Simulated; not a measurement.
Set up this calculation, as the native input.

```yaml
Task: band structure
Functional: HSE06
Potentials_or_basis: built-in PAW
Cutoff: "420 eV (not typed: the program's choice for these potentials)"
k_mesh: 4 × 4 × 4
Occupations: fermi-dirac, width 0.05 eV
Spin: no spin polarisation
Path: "[[\"G\", \"X\", \"M\", \"G\", \"R\", \"X\"], [\"M\", \"R\"]]"
Points_for_each_segment_of_the_path: 4
```

La3AlN:

```
La Al N
1.0
     5.09752    0.00000    0.00000
     0.00000    5.09752    0.00000
     0.00000    0.00000    5.09752
La Al N
3 1 1
Direct
  0.50000 0.00000 0.50000
  0.00000 0.50000 0.50000
  0.50000 0.50000 0.00000
  0.00000 0.00000 0.00000
  0.50000 0.50000 0.50000
```

The cell comes from a database or a generator and needn't be the stable form of this composition.

One way to write it, as run:

input

```
crystal:
  lattice:
    - [5.0975180767, 0.0, 0.0]
    - [0.0, 5.0975180767, 0.0]
    - [0.0, 0.0, 5.0975180767]
  atoms:
    - { symbol: La, position: [0.5, 0.0, 0.5] }
    - { symbol: La, position: [0.0, 0.5, 0.5] }
    - { symbol: La, position: [0.5, 0.5, 0.0] }
    - { symbol: Al, position: [0.0, 0.0, 0.0] }
    - { symbol: "N", position: [0.5, 0.5, 0.5] }
hamiltonian:
  xc: hse06
  pseudopotentials: { kind: paw }
kpoints:
  mp_grid: { grid: [4, 4, 4] }
  band_path:
    path:
      - [[0.0, 0.0, 0.0], [0.0, 0.5, 0.0], [0.5, 0.5, 0.0], [0.0, 0.0, 0.0], [0.5, 0.5, 0.5], [0.0, 0.5, 0.0]]
      - [[0.5, 0.5, 0.0], [0.5, 0.5, 0.5]]
    npoints: 4
scf:
  occupations: { method: fermi_dirac, width: 0.05 }
  n_extra_bands: 12
output:
  forces: true
  stress: true
  eigenvalues: true
  fatbands: false
```

It gave:

| Item | Value |
| --- | --- |
| Pressure | -0.2 GPa |
| Band gap on the k mesh | none (metal or under the smearing width) |

Caveat: the magnetic or orbital state may not be the lowest; spin-orbit coupling is left out, which moves the levels of the heavy elements; the PAW data sets come from PBE, with cores solved anew for the run's functional, which leaves a small shift of forces and pressure; the thresholds are loose for stress.

Run time: 74 s on 1 × NVIDIA H100 80GB HBM3 with 2 threads of AMD EPYC 7R13 Processor (Zen 3), with other jobs on the host, peak memory 2.7 GiB.
